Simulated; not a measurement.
A crystal relaxed with r2SCAN in a plane-wave code has space group P2_12_12_1 (No. 19) and a = 7.450 Å, b = 7.723 Å, c = 13.441 Å.

| atom | site | x | y | z |
| --- | --- | --- | --- | --- |
| Cs | 4a | 0.5927 | 0.8946 | 0.5837 |
| Cs | 4a | 0.8251 | 0.3361 | 0.7176 |
| Xx | 4a | 0.5894 | 0.4339 | 0.4703 |
| Xx | 4a | 0.6760 | 0.8231 | 0.8869 |

With r2SCAN the gap is 0.81 eV and direct, at Γ. With HSE06 the gap is 1.11 eV and direct, at Γ. Meshes: r2SCAN 4×4×2, HSE06 2×2×2.

**Question.** Which element is Xx?
A. Bi
B. As
C. Sb
D. V

**Answer.** C. Xx is Sb: a 16-atom cell of CsSb (P2_12_12_1) from a materials database. Cs has 7 Sb at 3.84–4.43 Å; Cs has 5 Sb at 3.82–3.99 Å; Sb has 2 Sb at 2.87–2.89 Å and 7 Cs at 3.82–4.43 Å; Sb has 2 Sb at 2.87–2.89 Å and 5 Cs at 3.84–4.16 Å.

Calculated for a static, non-magnetic cell.

No spin-orbit coupling is included; it can move band edges with weight on the heavy atoms by tenths of an eV.

The meshes of the hybrids are coarse, so their gaps aren't converged to the digits shown.

Timing: 6 timed runs behind this (inputs of 16 atoms) took 25 s to 3.7 min of wall time each (median 93 s), on one NVIDIA H100 GPU, with 2 threads of AMD EPYC 7R13 (Zen 3). The hosts were shared, so the times are rough. The program was a development build.
